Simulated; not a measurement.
**Could ScPt3 exist in this structure?**

Plane-wave DFT with scalar-relativistic PAW potentials. The crystal relaxes under PBE to Pm-3m with a = 4.005 Å, 16.06 Å³/atom. No spin polarisation.

```cif
data_structure
_symmetry_space_group_name_H-M 'Pm-3m'
_symmetry_Int_Tables_number 221
_cell_length_a 4.0048
_cell_length_b 4.0048
_cell_length_c 4.0048
_cell_angle_alpha 90.000
_cell_angle_beta 90.000
_cell_angle_gamma 90.000
_cell_volume 64.23
loop_
_atom_site_label
_atom_site_type_symbol
_atom_site_symmetry_multiplicity
_atom_site_Wyckoff_symbol
_atom_site_fract_x
_atom_site_fract_y
_atom_site_fract_z
_atom_site_occupancy
Sc1 Sc 1 a 0.00000 0.00000 0.00000 1
Pt1 Pt 3 c 0.00000 0.50000 0.50000 1
```

Question: Test it against the elements, against displacements at the zone centre and against strain.

Answer:
- Energy over the elements: -1.044 eV/atom (PBE, standard states in the same functional, gases uncorrected)
- Optical modes at Γ: all 9 real, 128 to 238 cm⁻¹ (LDA, no gap at this level, so no LO-TO term)
- Least eigenvalue of the elastic tensor: 141 GPa (LDA, smearing 0.15 eV on a cell relaxed with it; where the run has no gap this value hangs on mesh and smearing)

It passes all three tests. So it is a local minimum against everything tried and bound against the elements. Modes at other wave vectors, other structures and decomposition into other compounds weren't tested here. The modes and the tensor belong to cells relaxed at their own level (15.11 Å³/atom for the tensor), not to the cell shown; modes and shear constants soften as a cell grows, so the larger cell shown may fail a test that the smaller one passes.

Spin-orbit coupling is left out, which matters for the bands of heavy elements.

Run times: 7 timed runs behind this needed 4.2 s to 4 min of wall time each (median 8.8 s), on one thread of AMD EPYC 9R14 (Zen 4) or Arm Neoverse V1 (where recorded). For example: PBE cell relaxation (4 atoms), 15 s; LDA elastic-constant run (4 atoms), 1.7 min; LDA phonon run, 4 min. The times give a sense of scale, and aren't a controlled comparison. Some hosts were shared with other jobs. The program was a development build.
